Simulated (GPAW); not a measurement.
# NiCl2 (R-3m) in GPAW: reference runs

How does NiCl2 come out in PBE? The cell is run as given.

All numbers are computed with GPAW 26.7.0; they aren't measurements. Logs are shortened: lines on timing, memory, paths and dates and some standing lists are left out, and cuts for length are marked. The log counts tension as positive stress, the text compression.

## (1) The crystal as given

It takes space group R-3m (No. 166, trigonal). Conventional cell: a = 3.543 Å, b = 3.543 Å, c = 17.335 Å, α = 90.00°, β = 90.00°, γ = 120.00°. Around Ni (site symmetry -3m) lie 6 Cl at 2.50 Å. Cl (site symmetry 3m) has 3 Ni at 2.50 Å as nearest neighbours.

## (2) Single point, PBE, collinear spin, ferromagnetic start

Contents of run.py:

```python
from ase import Atoms
from ase.dft.bandgap import bandgap
from ase.io import write
from ase.units import Bohr, GPa
from gpaw import GPAW, PW
from gpaw.elf import elf_from_dft_calculation

atoms = Atoms(['Ni', 'Cl', 'Cl'],
              cell=[[1.7715, 1.0227760019, 5.7783333333],
                    [-1.7715, 1.0227760019, 5.7783333333],
                    [0.0, -2.0455520037, 5.7783333333]],
              scaled_positions=[[0.0, 0.0, 0.0],
                                [0.75, 0.75, 0.75],
                                [0.25, 0.25, 0.25]],
              pbc=True)
atoms.set_initial_magnetic_moments([1.0, 0.0, 0.0])

calc = GPAW(mode=PW(600),
            xc='PBE',
            kpts={'size': (9, 9, 9), 'gamma': True},
            occupations={'name': 'fermi-dirac', 'width': 0.05},
            nbands=28,
            convergence={'density': 1e-05, 'energy': 1e-05},
            maxiter=150,
            txt='gpaw.txt')
atoms.calc = calc
energy = atoms.get_potential_energy()
forces = atoms.get_forces()
stress = atoms.get_stress()
calc.write('gs.gpw')
write('result.traj', atoms)
print(f'Energy: {energy:.6f} eV')
print('Forces (eV/A):')
print(forces.round(4))
print('Stress (GPa):', (stress / GPa).round(3))
print('Moments:', calc.get_magnetic_moments().round(3))
print('Fermi level:', round(calc.get_fermi_level(), 4), 'eV')
print(f'Gap: {bandgap(calc)[0]:.4f} eV, direct: {bandgap(calc, direct=True)[0]:.4f} eV')

# fields on the real-space grid
write('density.cube', atoms, data=calc.get_pseudo_density() * Bohr**3)
write('potential.cube', atoms, data=calc.get_electrostatic_potential())
write('spin.cube', atoms, data=(calc.get_pseudo_density(spin=0) - calc.get_pseudo_density(spin=1)) * Bohr**3)
write('elf.cube', atoms, data=elf_from_dft_calculation(calc).data)
```

Potentials or basis: GPAW PAW data sets (gpaw-data 1.2.1), pw.

Launch:

```console
> OMP_NUM_THREADS=1 python run.py
```

gpaw.txt:

```text
__  _  _
 | _ |_)|_||  |
 |__||  | ||/\| - 26.7.0

Input parameters:
  mode=PW(ecut=600.0),
  convergence={'density': 1e-05, 'energy': 1e-05},
  kpts=MonkhorstPack(size=(9, 9, 9), gamma=True),
  maxiter=150,
  nbands=28,
  occupations=Occupations(name='fermi-dirac', width=0.05),
  xc=XC(name='PBE')

Diagonalizing LCAO Hamiltonian
Converting LCAO to pw mode

       Cl

       Cl

       Ni

Atoms  # Å, Bohr magnetons
|   | symbol |        x |        y |         z |    initial magnetic moments |
|---|--------|----------|----------|-----------|-----------------------------|
| 0 |     Ni | 0.000000 | 0.000000 |  0.000000 | ( 0.0000,  0.0000,  1.0000) |
| 1 |     Cl | 0.000000 | 0.000000 | 13.001250 | ( 0.0000,  0.0000,  0.0000) |
| 2 |     Cl | 0.000000 | 0.000000 |  4.333750 | ( 0.0000,  0.0000,  0.0000) |

Unit cell  # Å
| periodic |         x |         y |        z |  lengths |    angles |
|----------|-----------|-----------|----------|----------|-----------|
|      yes |  1.771500 |  1.022776 | 5.778333 | 6.129716 | 33.596429 |
|      yes | -1.771500 |  1.022776 | 5.778333 | 6.129716 | 33.596429 |
|      yes |  0.000000 | -2.045552 | 5.778333 | 6.129716 | 33.596429 |

Number of symmetries: 12
Symmetry operations  # r_c * U_cc + t_c -> r_c
|    | kind |            matrix            |
|----|------|------------------------------|
|  0 |  E   |  1, 0, 0,  0, 1, 0,  0, 0, 1 |
|  1 |  σ   |  1, 0, 0,  0, 0, 1,  0, 1, 0 |
|  2 |  σ   |  0, 1, 0,  1, 0, 0,  0, 0, 1 |
|  3 |  C3  |  0, 1, 0,  0, 0, 1,  1, 0, 0 |
|  4 |  C3  |  0, 0, 1,  1, 0, 0,  0, 1, 0 |
|  5 |  σ   |  0, 0, 1,  0, 1, 0,  1, 0, 0 |
|  6 |  C2  |  0, 0,-1,  0,-1, 0, -1, 0, 0 |
|  7 |  S6  |  0, 0,-1, -1, 0, 0,  0,-1, 0 |
|  8 |  S6  |  0,-1, 0,  0, 0,-1, -1, 0, 0 |
|  9 |  C2  |  0,-1, 0, -1, 0, 0,  0, 0,-1 |
| 10 |  C2  | -1, 0, 0,  0, 0,-1,  0,-1, 0 |
| 11 |  i   | -1, 0, 0,  0,-1, 0,  0, 0,-1 |

BZ-sampling:
  Number of BZ points: 729
  Number of IBZ points: 85

  Monkhorst-Pack size: [9, 9, 9]
  Monkhorst-Pack shift: [0, 0, 0]

K-points  # in reciprocal-cell coordinates
|     |                                coordinates |     weight |
|-----|--------------------------------------------|------------|
|   0 | (  0.00000000,   0.00000000,   0.00000000) | 0.00137174 |
|   1 | (  0.11111111,   0.00000000,  -0.11111111) | 0.00823045 |
|   2 | (  0.11111111,   0.00000000,   0.00000000) | 0.00823045 |
|   3 | (  0.11111111,   0.11111111,  -0.11111111) | 0.00823045 |
|   4 | (  0.11111111,   0.11111111,   0.00000000) | 0.00823045 |
|   5 | (  0.11111111,   0.11111111,   0.11111111) | 0.00274348 |
|   6 | (  0.22222222,  -0.11111111,  -0.11111111) | 0.00823045 |
|   7 | (  0.22222222,   0.00000000,  -0.22222222) | 0.00823045 |
|   8 | (  0.22222222,   0.00000000,  -0.11111111) | 0.01646091 |
|   9 | (  0.22222222,   0.00000000,   0.00000000) | 0.00823045 |
| ... |                                            |            |
|  84 | (  0.44444444,   0.44444444,   0.44444444) | 0.00274348 |

Plane wave coefficients: 2117
Cutoff: 600.0 eV

Spin-components: 2 (collinear spins)
Bands:           28
Projectors:      16
Spin-degeneracy: 1
Datatype:        complex128

Parallelization:
  kpt:    1
  domain: 1
  band:   1

Density:
  Valence electrons: 30.0
  Components: 2
  Grid points: [35 35 35]
  Charge: 0.0  # |e|

Potential:
  Grid points: [35 35 35]

species:
  Ni:
    name:    Nickel
    Z:       28.0
    valence: 16
    core:    12
    charge:  0.0  # [|e|]
    compensation charges:
      type: gauss
      rc: 0.36  # [Å]
      lmax: 2
    cutoffs:
      filter: 2.14  # [Å]
      core: 1.98  # [Å]
    projectors
    | kind |    occ | energy [eV] | rcut [Å] |
    |------|--------|-------------|----------|
    |   4s |  2.000 |      -5.642 |    1.164 |
    |   3p |  6.000 |     -71.394 |    1.207 |
    |   4p |  0.000 |      -1.226 |    1.207 |
    |   3d |  8.000 |      -8.875 |    1.138 |
    |    s |        |      21.570 |    1.164 |
    |    d |        |      18.337 |    1.138 |

    Using partial waves for Ni as LCAO basis

  Cl:
    name:    Chlorine
    Z:       17.0
    valence: 7
    core:    10
    charge:  0.0  # [|e|]
    compensation charges:
      type: gauss
      rc: 0.25  # [Å]
      lmax: 2
    cutoffs:
      filter: 1.40  # [Å]
      core: 1.49  # [Å]
    projectors
    | kind |    occ | energy [eV] | rcut [Å] |
    |------|--------|-------------|----------|
    |   3s |  2.000 |     -20.689 |    0.794 |
    |   3p |  5.000 |      -8.594 |    0.794 |
    |    s |        |       6.523 |    0.794 |
    |    p |        |      18.617 |    0.794 |
    |    d |        |       0.000 |    0.794 |

    Using partial waves for Cl as LCAO basis

Reference energy: -66477.897239  # eV

eigensolver:
  PPCG
  Converge bands: occupied
  niter=2

density mixing:
  MSR1-Mixer
  Pratt-step length: 0.05
  Maximum mixing coefficient: 0.75
  Old densities: 10
  SVD Regularization: 0.005
  Good broyden scale: 1.0
  Trust region scale: 1.0
  Backstep threshold: 4.0
  History deletion threshold: 6.0
  Fourier metric: weight=20.0, sigma=0.015

occupation numbers:
  Fermi-Dirac:
    width: 0.0500  # eV

poisson solver:
  ecut: 4800.0  # eV

xc functional:
  name: PBE with 2 nearest neighbor stencil

convergence criteria:
- Maximum integral of absolute [dens]ity change: 1e-05 electrons / valence electron
- Maximum [total energy] change in last 3 cyles: 1e-05 eV / valence electron
- Maximum integral of absolute [eigenst]ate change: 4e-08 eV^2 / valence electron
maximum number of iterations: 150

SCF iterations
|iter     | |      energy | eigst |  dens |  magmom |
|---------|-|-------------|-------|-------|---------|
|iter:   1| |  -12.377466 | -0.16 |       |  +1.0003|
|iter:   2| |  -12.150128 | -1.79 | -1.13 |  +1.0280|
|iter:   3| |  -12.173868 | -2.69 | -1.17 |  +1.2126|
|iter:   4| |  -12.357962 | -2.71 | -1.27 |  +1.5360|
|iter:   5| |  -12.494431 | -2.61 | -1.51 |  +1.8472|
|iter:   6| |  -12.522239 | -2.93 | -1.89 |  +2.0230|
|iter:   7| |  -12.522423 | -4.42 | -2.41 |  +2.0166|
|iter:   8| |  -12.522451c| -5.76 | -2.62 |  +1.9992|
|iter:   9| |  -12.522328c| -5.58 | -2.85 |  +1.9914|
|iter:  10| |  -12.522328c| -5.88 | -3.31 |  +1.9967|
|iter:  11| |  -12.522330c| -7.36 | -3.79 |  +1.9994|
|iter:  12| |  -12.522330c| -7.99c| -4.38 |  +2.0000|
|iter:  13| |  -12.522330c| -8.49c| -5.08c|  +2.0000|

Converged in 13 steps
Energy contributions relative to reference atoms: (reference = -66477.897239)

Energy contributions:
  Kinetic:          13.440530
  Coulomb:         -12.057963
  Zero:              0.171267
  External:          0.000000
  Xc:              -14.076162
  Entropy:          -0.000001
  Spinorbit:         0.000000
  ----------------------------
  Free energy:     -12.522330
  Extrapolated:    -12.522330

dipole moment: (0.000000, -0.000000, -34.852034)  # |e|*Ang

Total magnetic moment: (0.000000, 0.000000, 2.000018)

Local magnetic moments
|        x |        y |        z |
|----------|----------|----------|
| 0.000000 | 0.000000 | 1.515813 |  # Ni   0
| 0.000000 | 0.000000 | 0.126795 |  # Cl   1
| 0.000000 | 0.000000 | 0.126795 |  # Cl   2

Fermi level: 2.916
Eigenvalues  # (at kpt = [0.000, 0.000, 0.000])
| band index |      eig [eV] | occ [0-1] |      eig [eV] | occ [0-1] |
|------------|---------------|-----------|---------------|-----------|
|          0 |       -61.749 |     1.000 |       -59.867 |     1.000 |
|        ... |               |           |               |           |
|          7 |        -1.096 |     1.000 |         0.088 |     1.000 |
|          8 |         0.766 |     1.000 |         1.421 |     1.000 |
|          9 |         0.766 |     1.000 |         1.422 |     1.000 |
|         10 |         1.076 |     1.000 |         1.497 |     1.000 |
|         11 |         1.176 |     1.000 |         1.782 |     1.000 |
|         12 |         1.176 |     1.000 |         1.791 |     1.000 |
[... 8 lines left out ...]
|         21 |        14.093 |     0.000 |        14.274 |     0.000 |
|         22 |        14.093 |     0.000 |        14.275 |     0.000 |
|        ... |               |           |               |           |
|         27 |        18.316 |     0.000 |        18.845 |     0.000 |

Gap: 1.158 eV
Transition (v -> c):
  (s=0, k=84, n=15, [0.44, 0.44, 0.44]) -> (s=1, k=67, n=14, [0.44, 0.22, 0.22])
Direct/indirect transitions are different
Direct gap: 1.235 eV
Transition at: (s=1, k=44, n=13, [0.44, -0.33, -0.33])

Forces  # eV/Ang
|       x |        y |        z |
|---------|----------|----------|
| 0.00000 | -0.00000 | -0.00000 |  # Ni   0
| 0.00000 | -0.00000 | -1.17773 |  # Cl   1
| 0.00000 |  0.00000 |  1.17773 |  # Cl   2

Stress tensor  # eV/Ang^3
|        x |         y |         z |
|----------|-----------|-----------|
| 0.025724 |  0.000000 |  0.000000 |
| 0.000000 |  0.025724 | -0.000000 |
| 0.000000 | -0.000000 |  0.035876 |

# Writing to gs.gpw (mode='')
```

Wall time 10 min (1 thread of Arm Neoverse V1, shared host); peak memory 0.42 GiB.

What came out:

```
Free energy            : -12.5223 eV
Pressure               : -4.7 GPa
Largest force          : 1.178 eV/Å
Band gap on the k mesh : 1.16 eV, indirect (least direct gap 1.24 eV)
Net moment             : 2.00 μB per cell
Site moments           : Ni +1.52; Cl +0.13 μB
```

Forces in eV/Å, atoms in the order of the input:
```
Ni   0.000  0.000  0.000
Cl   0.000  0.000 -1.178
Cl   0.000  0.000  1.178
```

Levels at points of the mesh, in eV from the valence-band top:
Spin up:
```
           k point  band 14  band 15  band 16  band 17  band 18  band 19
(0.00, 0.00, 0.00)    -1.08    -0.10    -0.10     4.16     6.39     9.38
```
Spin down:
| k point | band 11 | band 12 | band 13 | band 14 | band 15 | band 16 | band 17 | band 18 |
| --- | --- | --- | --- | --- | --- | --- | --- | --- |
| (0.00, 0.00, 0.00) | -0.84 | -0.56 | -0.55 | -0.43 | 1.50 | 1.50 | 4.38 | 6.48 |

Caveat: the stock nickel data set gives pressures a few GPa off other programs; an odd mesh through Γ misses points on the zone boundary, where band edges often lie; a cell with one magnetic atom can't hold antiferromagnetic order, which such compounds often take; forces of over 1 eV/Å show positions far from the minimum, so gaps and moduli don't describe the material at rest; the program warned that so skewed a cell can give wrong results. Expect the measured gap to be larger: semilocal functionals such as PBE lack the derivative discontinuity.
